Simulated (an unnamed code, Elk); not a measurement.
**Spin–orbit splittings in YP**

```xyz
2
Lattice="0.0000 2.8310 2.8310 2.8310 0.0000 2.8310 2.8310 2.8310 0.0000" Properties=species:S:1:pos:R:3 pbc="T T T"
Y     2.8310    2.8310    2.8310
P     0.0000    0.0000    0.0000
```

Atom numbers follow the list: Y1, P2.

The cell is COD entry 1537922, as deposited and not checked against the literature; nothing was relaxed.

Levels of theory: DFT, PBE, all-electron APW+lo, Dirac cores, scalar-relativistic bands (Elk 11.2.3 with local patches); DFT, PBE, all-electron APW+lo, Dirac cores, scalar-relativistic bands with second-variational spin-orbit coupling (Elk 11.2.3 with local patches).

Settings: a Γ-centred 10×10×10 k mesh, Fermi–Dirac smearing of 0.0544 eV, R·Kmax = 8 on the mean sphere radius, lmax = 10, no spin polarisation; Elk's stock basis has no local orbital for empty d or f shells, so empty levels can lie too high; the unnamed code's LAPW agrees with Elk's plain run of this crystal in finding no gap (where the two part, Elk's levels and gaps are left out).

Levels between -6 and 4 eV, each run counted from its own valence-band top where it has a gap, else its Fermi level. Scalar levels are listed once for both spins; with the coupling every spinor state is counted. Levels near the edges of the range can cross them.

At Γ (0.000, 0.000, 0.000) the scalar-relativistic levels are 0.41 (×3), 1.53 (×3), 2.27 (×2). What are they with spin–orbit coupling?

0.34 (×2), 0.44 (×4), 1.52 (×4), 1.56 (×2), 2.27 (×4).

At L (0.500, 0.500, 0.500) the scalar-relativistic levels are -4.24, -2.00 (×2). What are they with spin–orbit coupling?

-4.24 (×2), -2.01 (×2), -2.00 (×2).

At X (0.500, 0.000, 0.500) the scalar-relativistic levels are -2.61, -0.67 (×2), -0.43, 3.39. What are they with spin–orbit coupling?

-2.61 (×2), -0.72 (×2), -0.62 (×2), -0.43 (×2), 3.39 (×2).

Wall times with 2 atoms in the input: unnamed code, 12 s on one thread (processor not recorded). Some hosts were shared, so the times are rough. The unnamed code was a development build.
